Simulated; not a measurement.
# Energy ranking of As structures

The calculation used an electronic-structure code, DFT PBEsol, scalar-relativistic, plane waves, PAW. Settings: cutoff 420 eV, Γ-centred meshes no coarser than 0.19 Å⁻¹ for metals and 0.3 Å⁻¹ for insulators (2π included), Gaussian smearing.

These are static lattice energies at zero pressure. The comparison covers the computed candidates alone. The k mesh leaves about 4 meV/atom of noise in metals. No dispersion correction is applied, so the spacing between layers, chains or molecules is poorly fixed, and with it the volume and density (As Cmce). No run is spin-polarised.

```
 #               started from         space group  atoms  V (Å³/atom)  ΔE (meV/atom)  gap on mesh (eV)
 1              database cell      R-3m (No. 166)      2         20.9              0              0.00
 2              database cell       Cmce (No. 64)      4         21.8             42              0.00
 3              database cell     Pm-3m (No. 221)      1         19.4             73              0.00
 4              beta-tin type  I4_1/amd (No. 141)      2         19.4            193              0.00
 5  lonsdaleite type, changed  P6_3/mmc (No. 194)      4         25.3            203              0.00
 6      simple hexagonal type    P6/mmm (No. 191)      1         19.2            233              0.00
 7  alpha-boron type, changed      R-3m (No. 166)     12         22.6            333              0.00
 8                 omega type    P6/mmm (No. 191)      3         18.4            386              0.00
 9               diamond type     Fd-3m (No. 227)      2         27.2            390              0.00
10          indium (bct) type    I4/mmm (No. 139)      1         18.9            432              0.00
11     graphite type, changed  P6_3/mmc (No. 194)      4         22.5            437              0.00
12                   hcp type  P6_3/mmc (No. 194)      2         18.4            441              0.00
13         samarium (9R) type      R-3m (No. 166)      3         18.4            442              0.00
14                  dhcp type  P6_3/mmc (No. 194)      4         18.4            453              0.00
15   beta-tungsten (A15) type     Pm-3n (No. 223)      8         18.7            533              0.00
```

The lowest structure: Space group R-3m (No. 166), trigonal, a = 3.782 Å, c = 10.104 Å. As has 3 As at 2.53 Å and 3 As at 3.02 Å.

```cif
data_structure
_symmetry_space_group_name_H-M 'R-3m:H'
_symmetry_Int_Tables_number 166
_cell_length_a 3.7815
_cell_length_b 3.7815
_cell_length_c 10.1044
_cell_angle_alpha 90.000
_cell_angle_beta 90.000
_cell_angle_gamma 120.000
_cell_volume 125.13
loop_
_atom_site_label
_atom_site_type_symbol
_atom_site_symmetry_multiplicity
_atom_site_Wyckoff_symbol
_atom_site_fract_x
_atom_site_fract_y
_atom_site_fract_z
_atom_site_occupancy
As1 As 6 c 0.00000 0.00000 0.23017 1
```

The second: Space group Cmce (No. 64), orthorhombic, a = 3.726 Å, b = 10.869 Å, c = 4.299 Å. As has 3 As at 2.48–2.50 Å.

(1) Which structure would take over first under pressure, if all were incompressible?

## Answers

(1) Number 3, Pm-3m (No. 221), has the least ΔE/ΔV: 73 meV/atom over 20.86 − 19.43 Å³/atom, about 8.2 GPa. This crude estimate ignores compression.

Run times: 20 of the runs behind this (PBEsol cell relaxation) took 8.7 s to 5.6 min of wall time each (median 77 s), on 1 to 2 threads of Intel Xeon 6975P-C (Granite Rapids), where recorded. Some hosts were shared with other jobs. The program was a development build.
